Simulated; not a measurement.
# C: do energies and stresses tell the same story?

Level of theory: DFT PBE+D3(BJ), scalar-relativistic, plane waves, PAW.

Settings: cutoff 420 eV, Γ-centred mesh 14×14×8 on the computed 2-atom cell, Gaussian smearing of 0.02 eV; no spin polarisation.

Relaxed cell: R-3m, a = 2.465 Å, b = 2.465 Å, c = 10.122 Å, α = 90.00°, β = 90.00°, γ = 120.00°, 2 atoms in the primitive cell.

Energies at zero smearing and pressures from the stress tensor, at volumes with shape and atoms relaxed:
```
V (Å³/atom) E − E(first) (meV/atom) P (GPa)
      7.811                     0.00     8.03
      8.078                   -10.70     4.98
      8.344                   -17.02     2.73
      8.610                   -20.16     1.12
      8.877                   -21.01     0.00
      9.143                   -20.32    -0.78
      9.409                   -18.59    -1.28
      9.764                   -15.28    -1.67
```

Check P = −dE/dV between neighbouring volumes, and get the bulk modulus from the pressures alone.

With 1 eV/Å³ = 160.2 GPa:
| middle V (Å³/atom) | −ΔE/ΔV (GPa) | mean P (GPa) |
| --- | --- | --- |
| 7.945 | 6.437 | 6.504 |
| 8.211 | 3.802 | 3.858 |
| 8.477 | 1.889 | 1.925 |
| 8.743 | 0.513 | 0.557 |
| 9.010 | -0.412 | -0.392 |
| 9.276 | -1.043 | -1.031 |
| 9.587 | -1.496 | -1.473 |

The two differ by 0.07 GPa at most. The mean of two end pressures misses the average over a step by about ΔV² P″/12, up to 0.08 GPa here; with that taken off 0.01 GPa remains. Around V = 8.877 Å³/atom, the two neighbours give B = −V ΔP/ΔV = 8.877 × 1.90 / 0.533 = 31.6 GPa, against B0 = 31.9 GPa from the Birch–Murnaghan fit of the energies, which describes these points poorly (B0' = 11.9).

The energies and stresses describe the same equation of state. The mean pressure lies slightly above the energy slope in every interval, as expected for a convex pressure curve, so there is no sign of a appreciable Pulay stress. This is a test of internal consistency: an error in the interlayer attraction would enter both quantities alike and go unnoticed.

The cell is that of rhombohedral graphite, and its small bulk modulus reflects the weak contact between layers, not the stiff sp² network within them. Most of the volume change is therefore probably taken up along c. The pressure curve flattens steadily from the smallest to the largest volume, which suits a steep Pauli repulsion between the π clouds giving way to a slowly decaying attraction, here probably supplied largely by the dispersion term. Such asymmetry makes the compressibility depend strongly on volume, so 31.6 GPa holds only close to equilibrium. Because the tension is still growing at the largest volume, the limit of mechanical stability under expansion isn't bracketed.

Wall time of the runs with 2 atoms in the input, where recorded: PBE+D3(BJ) fixed-volume relaxation (7 runs), 21 to 25 s each; PBE+D3(BJ) single point, 26 s; PBE+D3(BJ) cell relaxation, 37 s. They ran on one thread of Arm Neoverse V2. Launch command: `dft run input.yaml --threads 1 --pin off --max-ram 2560MiB --backend cpu --events-out ev --progress --plain --runs-dir out`. Each time covers all that its run computed. The hosts were shared, so the times are rough. The program was a development build.
